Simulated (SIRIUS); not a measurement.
# Ag2S (Fm-3m) in SIRIUS: reference runs, part 3 of 4

SIRIUS 7.12.0.

## Step 5: Equation of state, PBEsol, 19.92 Å³/atom (volume scaled by 0.98)

sirius.json

```json
{
  "control": {
    "processing_unit": "cpu",
    "std_evp_solver_name": "lapack",
    "gen_evp_solver_name": "lapack",
    "verbosity": 2,
    "print_forces": false,
    "ortho_rf": true,
    "use_second_variation": true,
    "rmt_max": 3.0,
    "num_bands_to_print": 24,
    "save_wf": true
  },
  "parameters": {
    "electronic_structure_method": "full_potential_lapwlo",
    "xc_functionals": ["XC_GGA_X_PBE_SOL", "XC_GGA_C_PBE_SOL"],
    "core_relativity": "dirac",
    "valence_relativity": "iora",
    "num_fv_states": 37,
    "smearing": "fermi_dirac",
    "smearing_width": 0.0018374661,
    "pw_cutoff": 20,
    "gk_cutoff": 3.46,
    "lmax_apw": 10,
    "lmax_rho": 8,
    "lmax_pot": 8,
    "num_mag_dims": 0,
    "auto_rmt": 0,
    "ngridk": [7, 7, 7],
    "shiftk": [0, 0, 0],
    "num_dft_iter": 80,
    "energy_tol": 1e-07,
    "density_tol": 1e-05,
    "use_symmetry": true
  },
  "settings": {"tol_ne": 1e-10},
  "iterative_solver": {"type": "exact"},
  "mixer": {"type": "anderson", "beta": 0.5, "max_history": 8},
  "unit_cell": {
    "lattice_vectors": [[0.0, 5.8638598599, 5.8638598599], [5.8638598599, 0.0, 5.8638598599], [5.8638598599, 5.8638598599, 0.0]],
    "atom_types": ["Ag", "S"],
    "atom_files": {"Ag": "Ag.json", "S": "S.json"},
    "atoms": {"Ag": [[0.25, 0.25, 0.25], [0.75, 0.75, 0.75]], "S": [[0.0, 0.0, 0.0]]}
  }
}
```

Ag.json

```json
{
  "name": "silver",
  "symbol": "Ag",
  "number": 47,
  "mass": 107.8682,
  "rmin": 1e-06,
  "rmt": 2.54,
  "nrmt": 800,
  "rinf": 15.52,
  "core": "1s2s2p3s3p3d",
  "valence": [
    {"basis": [{"enu": -0.03, "dme": 0, "n": 0, "auto": 0}, {"enu": -0.03, "dme": 1, "n": 0, "auto": 0}]},
    {"l": 0, "n": 1, "basis": [{"enu": 0.07, "dme": 0, "n": 0, "auto": 0}]},
    {"l": 1, "n": 2, "basis": [{"enu": 0.07, "dme": 0, "n": 0, "auto": 0}]},
    {"l": 2, "n": 3, "basis": [{"enu": 0.0651, "dme": 0, "n": 0, "auto": 0}]},
    {"l": 3, "n": 4, "basis": [{"enu": 0.07, "dme": 0, "n": 0, "auto": 0}]}
  ],
  "lo": [
    {"l": 0, "basis": [{"enu": 0.07, "dme": 0, "n": 0, "auto": 0}, {"enu": 0.07, "dme": 1, "n": 0, "auto": 0}]},
    {
      "l": 0,
      "basis": [{"enu": -3.2397, "dme": 0, "n": 4, "auto": 1}, {"enu": -3.2397, "dme": 1, "n": 4, "auto": 1}]
    },
    {
      "l": 0,
      "basis": [{"enu": -3.2397, "dme": 1, "n": 4, "auto": 1}, {"enu": 0.07, "dme": 0, "n": 0, "auto": 0}]
    },
    {"l": 0, "basis": [{"enu": 0.07, "dme": 0, "n": 0, "auto": 0}, {"enu": 2.55, "dme": 0, "n": 0, "auto": 0}]},
    {"l": 1, "basis": [{"enu": 0.07, "dme": 0, "n": 0, "auto": 0}, {"enu": 0.07, "dme": 1, "n": 0, "auto": 0}]},
    {
      "l": 1,
      "basis": [{"enu": -1.9095, "dme": 0, "n": 4, "auto": 1}, {"enu": -1.9095, "dme": 1, "n": 4, "auto": 1}]
    },
    {
      "l": 1,
      "basis": [{"enu": -1.9095, "dme": 1, "n": 4, "auto": 1}, {"enu": 0.07, "dme": 0, "n": 0, "auto": 0}]
    },
    {"l": 1, "basis": [{"enu": 0.07, "dme": 0, "n": 0, "auto": 0}, {"enu": 2.922, "dme": 0, "n": 0, "auto": 0}]},
    {
      "l": 2,
      "basis": [{"enu": 0.0651, "dme": 0, "n": 0, "auto": 0}, {"enu": 0.0651, "dme": 1, "n": 0, "auto": 0}]
    },
    {
      "l": 2,
      "basis": [{"enu": 0.0651, "dme": 1, "n": 0, "auto": 0}, {"enu": 0.0651, "dme": 2, "n": 0, "auto": 0}]
    },
    {
      "l": 2,
      "basis": [{"enu": 0.0651, "dme": 0, "n": 0, "auto": 0}, {"enu": 2.4831, "dme": 0, "n": 0, "auto": 0}]
    },
    {"l": 3, "basis": [{"enu": 0.07, "dme": 0, "n": 0, "auto": 0}, {"enu": 0.07, "dme": 1, "n": 0, "auto": 0}]},
    {"l": 3, "basis": [{"enu": 0.07, "dme": 0, "n": 0, "auto": 0}, {"enu": 2.767, "dme": 0, "n": 0, "auto": 0}]}
  ],
  "free_atom": [... radial grid and density of the free atom, the start of the SCF ...]
}
```

S.json

```json
{
  "name": "sulphur",
  "symbol": "S",
  "number": 16,
  "mass": 32.065,
  "rmin": 1e-06,
  "rmt": 2.29,
  "nrmt": 800,
  "rinf": 13.52,
  "core": "1s2s",
  "valence": [
    {"basis": [{"enu": -0.03, "dme": 0, "n": 0, "auto": 0}, {"enu": -0.03, "dme": 1, "n": 0, "auto": 0}]},
    {"l": 0, "n": 1, "basis": [{"enu": -0.0666, "dme": 0, "n": 0, "auto": 0}]},
    {"l": 1, "n": 2, "basis": [{"enu": 0.07, "dme": 0, "n": 0, "auto": 0}]},
    {"l": 2, "n": 3, "basis": [{"enu": 0.07, "dme": 0, "n": 0, "auto": 0}]},
    {"l": 3, "n": 4, "basis": [{"enu": 0.07, "dme": 0, "n": 0, "auto": 0}]}
  ],
  "lo": [
    {
      "l": 0,
      "basis": [{"enu": -0.0666, "dme": 0, "n": 0, "auto": 0}, {"enu": -0.0666, "dme": 1, "n": 0, "auto": 0}]
    },
    {
      "l": 0,
      "basis": [{"enu": -0.0666, "dme": 1, "n": 0, "auto": 0}, {"enu": -0.0666, "dme": 2, "n": 0, "auto": 0}]
    },
    {
      "l": 0,
      "basis": [{"enu": -0.0666, "dme": 0, "n": 0, "auto": 0}, {"enu": 2.2217, "dme": 0, "n": 0, "auto": 0}]
    },
    {"l": 1, "basis": [{"enu": 0.07, "dme": 0, "n": 0, "auto": 0}, {"enu": 0.07, "dme": 1, "n": 0, "auto": 0}]},
    {
      "l": 1,
      "basis": [{"enu": -5.4182, "dme": 0, "n": 2, "auto": 1}, {"enu": -5.4182, "dme": 1, "n": 2, "auto": 1}]
    },
    {
      "l": 1,
      "basis": [{"enu": -5.4182, "dme": 1, "n": 2, "auto": 1}, {"enu": 0.07, "dme": 0, "n": 0, "auto": 0}]
    },
    {"l": 1, "basis": [{"enu": 0.07, "dme": 0, "n": 0, "auto": 0}, {"enu": 3.5787, "dme": 0, "n": 0, "auto": 0}]},
    {"l": 2, "basis": [{"enu": 0.07, "dme": 0, "n": 0, "auto": 0}, {"enu": 0.07, "dme": 1, "n": 0, "auto": 0}]},
    {"l": 2, "basis": [{"enu": 0.07, "dme": 1, "n": 0, "auto": 0}, {"enu": 0.07, "dme": 2, "n": 0, "auto": 0}]},
    {"l": 2, "basis": [{"enu": 0.07, "dme": 0, "n": 0, "auto": 0}, {"enu": 3.0448, "dme": 0, "n": 0, "auto": 0}]},
    {"l": 3, "basis": [{"enu": 0.07, "dme": 0, "n": 0, "auto": 0}, {"enu": 0.07, "dme": 1, "n": 0, "auto": 0}]}
  ],
  "free_atom": [... radial grid and density of the free atom, the start of the SCF ...]
}
```

sirius_start.json

```json
{
  "control": {
    "processing_unit": "cpu",
    "std_evp_solver_name": "lapack",
    "gen_evp_solver_name": "lapack",
    "verbosity": 1,
    "print_forces": false,
    "ortho_rf": true,
    "use_second_variation": true,
    "rmt_max": 3.0,
    "num_bands_to_print": 24,
    "save_wf": false
  },
  "parameters": {
    "electronic_structure_method": "full_potential_lapwlo",
    "xc_functionals": ["XC_LDA_X", "XC_LDA_C_PW"],
    "core_relativity": "dirac",
    "valence_relativity": "iora",
    "num_fv_states": 37,
    "smearing": "fermi_dirac",
    "smearing_width": 0.0055123983,
    "pw_cutoff": 20,
    "gk_cutoff": 2.77,
    "lmax_apw": 10,
    "lmax_rho": 8,
    "lmax_pot": 8,
    "num_mag_dims": 0,
    "auto_rmt": 0,
    "ngridk": [3, 3, 3],
    "shiftk": [0, 0, 0],
    "num_dft_iter": 30,
    "energy_tol": 0.01,
    "density_tol": 0.05,
    "use_symmetry": true
  },
  "settings": {"tol_ne": 1e-10},
  "iterative_solver": {"type": "exact"},
  "mixer": {"type": "anderson", "beta": 0.5, "max_history": 8},
  "unit_cell": {
    "lattice_vectors": [[0.0, 5.8638598599, 5.8638598599], [5.8638598599, 0.0, 5.8638598599], [5.8638598599, 5.8638598599, 0.0]],
    "atom_types": ["Ag", "S"],
    "atom_files": {"Ag": "Ag.json", "S": "S.json"},
    "atoms": {"Ag": [[0.25, 0.25, 0.25], [0.75, 0.75, 0.75]], "S": [[0.0, 0.0, 0.0]]}
  }
}
```

Command:

```
$ OMP_NUM_THREADS=1 sirius.scf --input=sirius_start.json --output=start.json
$ OMP_NUM_THREADS=1 sirius.scf --input=sirius.json --output=output.json --task=1
```

It took 73 s on 1 thread of Arm Neoverse V1, shared host; peak memory 0.52 GiB.

It converged, with:

```
Free energy                                       : -300091.3206 eV
Band gap on the k mesh                            : none (metal or under the smearing width)
All electrons inside the program's atomic spheres : Ag 45.76; S 14.70 (radii Ag 2.54, S 2.29 bohr)
```

## Step 6: Equation of state, PBEsol, 20.73 Å³/atom (volume scaled by 1.02)

sirius.json: that of step 5 with these lines changed.

```diff
@@ -39,3 +39,3 @@
   "unit_cell": {
-    "lattice_vectors": [[0.0, 5.8638598599, 5.8638598599], [5.8638598599, 0.0, 5.8638598599], [5.8638598599, 5.8638598599, 0.0]],
+    "lattice_vectors": [[0.0, 5.9425787816, 5.9425787816], [5.9425787816, 0.0, 5.9425787816], [5.9425787816, 5.9425787816, 0.0]],
     "atom_types": ["Ag", "S"],
```

Ag.json

```json
{
  "name": "silver",
  "symbol": "Ag",
  "number": 47,
  "mass": 107.8682,
  "rmin": 1e-06,
  "rmt": 2.54,
  "nrmt": 800,
  "rinf": 15.52,
  "core": "1s2s2p3s3p3d",
  "valence": [
    {"basis": [{"enu": -0.05, "dme": 0, "n": 0, "auto": 0}, {"enu": -0.05, "dme": 1, "n": 0, "auto": 0}]},
    {"l": 0, "n": 1, "basis": [{"enu": 0.05, "dme": 0, "n": 0, "auto": 0}]},
    {"l": 1, "n": 2, "basis": [{"enu": 0.05, "dme": 0, "n": 0, "auto": 0}]},
    {"l": 2, "n": 3, "basis": [{"enu": 0.0451, "dme": 0, "n": 0, "auto": 0}]},
    {"l": 3, "n": 4, "basis": [{"enu": 0.05, "dme": 0, "n": 0, "auto": 0}]}
  ],
  "lo": [
    {"l": 0, "basis": [{"enu": 0.05, "dme": 0, "n": 0, "auto": 0}, {"enu": 0.05, "dme": 1, "n": 0, "auto": 0}]},
    {
      "l": 0,
      "basis": [{"enu": -3.2597, "dme": 0, "n": 4, "auto": 1}, {"enu": -3.2597, "dme": 1, "n": 4, "auto": 1}]
    },
    {
      "l": 0,
      "basis": [{"enu": -3.2597, "dme": 1, "n": 4, "auto": 1}, {"enu": 0.05, "dme": 0, "n": 0, "auto": 0}]
    },
    {"l": 0, "basis": [{"enu": 0.05, "dme": 0, "n": 0, "auto": 0}, {"enu": 2.53, "dme": 0, "n": 0, "auto": 0}]},
    {"l": 1, "basis": [{"enu": 0.05, "dme": 0, "n": 0, "auto": 0}, {"enu": 0.05, "dme": 1, "n": 0, "auto": 0}]},
    {
      "l": 1,
      "basis": [{"enu": -1.9295, "dme": 0, "n": 4, "auto": 1}, {"enu": -1.9295, "dme": 1, "n": 4, "auto": 1}]
    },
    {
      "l": 1,
      "basis": [{"enu": -1.9295, "dme": 1, "n": 4, "auto": 1}, {"enu": 0.05, "dme": 0, "n": 0, "auto": 0}]
    },
    {"l": 1, "basis": [{"enu": 0.05, "dme": 0, "n": 0, "auto": 0}, {"enu": 2.902, "dme": 0, "n": 0, "auto": 0}]},
    {
      "l": 2,
      "basis": [{"enu": 0.0451, "dme": 0, "n": 0, "auto": 0}, {"enu": 0.0451, "dme": 1, "n": 0, "auto": 0}]
    },
    {
      "l": 2,
      "basis": [{"enu": 0.0451, "dme": 1, "n": 0, "auto": 0}, {"enu": 0.0451, "dme": 2, "n": 0, "auto": 0}]
    },
    {
      "l": 2,
      "basis": [{"enu": 0.0451, "dme": 0, "n": 0, "auto": 0}, {"enu": 2.4631, "dme": 0, "n": 0, "auto": 0}]
    },
    {"l": 3, "basis": [{"enu": 0.05, "dme": 0, "n": 0, "auto": 0}, {"enu": 0.05, "dme": 1, "n": 0, "auto": 0}]},
    {"l": 3, "basis": [{"enu": 0.05, "dme": 0, "n": 0, "auto": 0}, {"enu": 2.747, "dme": 0, "n": 0, "auto": 0}]}
  ],
  "free_atom": [... radial grid and density of the free atom, the start of the SCF ...]
}
```

S.json

```json
{
  "name": "sulphur",
  "symbol": "S",
  "number": 16,
  "mass": 32.065,
  "rmin": 1e-06,
  "rmt": 2.29,
  "nrmt": 800,
  "rinf": 13.52,
  "core": "1s2s",
  "valence": [
    {"basis": [{"enu": -0.05, "dme": 0, "n": 0, "auto": 0}, {"enu": -0.05, "dme": 1, "n": 0, "auto": 0}]},
    {"l": 0, "n": 1, "basis": [{"enu": -0.0866, "dme": 0, "n": 0, "auto": 0}]},
    {"l": 1, "n": 2, "basis": [{"enu": 0.05, "dme": 0, "n": 0, "auto": 0}]},
    {"l": 2, "n": 3, "basis": [{"enu": 0.05, "dme": 0, "n": 0, "auto": 0}]},
    {"l": 3, "n": 4, "basis": [{"enu": 0.05, "dme": 0, "n": 0, "auto": 0}]}
  ],
  "lo": [
    {
      "l": 0,
      "basis": [{"enu": -0.0866, "dme": 0, "n": 0, "auto": 0}, {"enu": -0.0866, "dme": 1, "n": 0, "auto": 0}]
    },
    {
      "l": 0,
      "basis": [{"enu": -0.0866, "dme": 1, "n": 0, "auto": 0}, {"enu": -0.0866, "dme": 2, "n": 0, "auto": 0}]
    },
    {
      "l": 0,
      "basis": [{"enu": -0.0866, "dme": 0, "n": 0, "auto": 0}, {"enu": 2.2017, "dme": 0, "n": 0, "auto": 0}]
    },
    {"l": 1, "basis": [{"enu": 0.05, "dme": 0, "n": 0, "auto": 0}, {"enu": 0.05, "dme": 1, "n": 0, "auto": 0}]},
    {
      "l": 1,
      "basis": [{"enu": -5.4382, "dme": 0, "n": 2, "auto": 1}, {"enu": -5.4382, "dme": 1, "n": 2, "auto": 1}]
    },
    {
      "l": 1,
      "basis": [{"enu": -5.4382, "dme": 1, "n": 2, "auto": 1}, {"enu": 0.05, "dme": 0, "n": 0, "auto": 0}]
    },
    {"l": 1, "basis": [{"enu": 0.05, "dme": 0, "n": 0, "auto": 0}, {"enu": 3.5587, "dme": 0, "n": 0, "auto": 0}]},
    {"l": 2, "basis": [{"enu": 0.05, "dme": 0, "n": 0, "auto": 0}, {"enu": 0.05, "dme": 1, "n": 0, "auto": 0}]},
    {"l": 2, "basis": [{"enu": 0.05, "dme": 1, "n": 0, "auto": 0}, {"enu": 0.05, "dme": 2, "n": 0, "auto": 0}]},
    {"l": 2, "basis": [{"enu": 0.05, "dme": 0, "n": 0, "auto": 0}, {"enu": 3.0248, "dme": 0, "n": 0, "auto": 0}]},
    {"l": 3, "basis": [{"enu": 0.05, "dme": 0, "n": 0, "auto": 0}, {"enu": 0.05, "dme": 1, "n": 0, "auto": 0}]}
  ],
  "free_atom": [... radial grid and density of the free atom, the start of the SCF ...]
}
```

sirius_start.json: that of step 5 with these lines changed.

```diff
@@ -39,3 +39,3 @@
   "unit_cell": {
-    "lattice_vectors": [[0.0, 5.8638598599, 5.8638598599], [5.8638598599, 0.0, 5.8638598599], [5.8638598599, 5.8638598599, 0.0]],
+    "lattice_vectors": [[0.0, 5.9425787816, 5.9425787816], [5.9425787816, 0.0, 5.9425787816], [5.9425787816, 5.9425787816, 0.0]],
     "atom_types": ["Ag", "S"],
```

Potentials or basis: all-electron FP-LAPW, apw+lo standard.

Command:

```
$ OMP_NUM_THREADS=1 sirius.scf --input=sirius_start.json --output=start.json
$ OMP_NUM_THREADS=1 sirius.scf --input=sirius.json --output=output.json --task=1
```

It took 77 s on 1 thread of Arm Neoverse V1, shared host; peak memory 0.53 GiB.

The run converged. Its results:

- Free energy: -300091.2403 eV
- Band gap on the k mesh: none (metal or under the smearing width)
- All electrons inside the program's atomic spheres: Ag 45.73; S 14.66 (radii Ag 2.54, S 2.29 bohr)

## Step 7: Equation of state, PBEsol, 21.14 Å³/atom (volume scaled by 1.04)

sirius.json: that of step 6 with these lines changed.

```diff
@@ -39,3 +39,3 @@
   "unit_cell": {
-    "lattice_vectors": [[0.0, 5.9425787816, 5.9425787816], [5.9425787816, 0.0, 5.9425787816], [5.9425787816, 5.9425787816, 0.0]],
+    "lattice_vectors": [[0.0, 5.9811680367, 5.9811680367], [5.9811680367, 0.0, 5.9811680367], [5.9811680367, 5.9811680367, 0.0]],
     "atom_types": ["Ag", "S"],
```

Ag.json is that of step 6.

S.json is that of step 6.

sirius_start.json: that of step 6 with these lines changed.

```diff
@@ -39,3 +39,3 @@
   "unit_cell": {
-    "lattice_vectors": [[0.0, 5.9425787816, 5.9425787816], [5.9425787816, 0.0, 5.9425787816], [5.9425787816, 5.9425787816, 0.0]],
+    "lattice_vectors": [[0.0, 5.9811680367, 5.9811680367], [5.9811680367, 0.0, 5.9811680367], [5.9811680367, 5.9811680367, 0.0]],
     "atom_types": ["Ag", "S"],
```

Command:

```
$ OMP_NUM_THREADS=1 sirius.scf --input=sirius_start.json --output=start.json
$ OMP_NUM_THREADS=1 sirius.scf --input=sirius.json --output=output.json --task=1
```

It took 78 s on 1 thread of Arm Neoverse V1, shared host; peak memory 0.53 GiB.

It converged, with:

```yaml
Free_energy: -300091.1911 eV
Band_gap_on_the_k_mesh: none (metal or under the smearing width)
All_electrons_inside_the_program's_atomic_spheres: Ag 45.71; S 14.65 (radii Ag 2.54, S 2.29 bohr)
```

(Continued in part 4 of 4.)
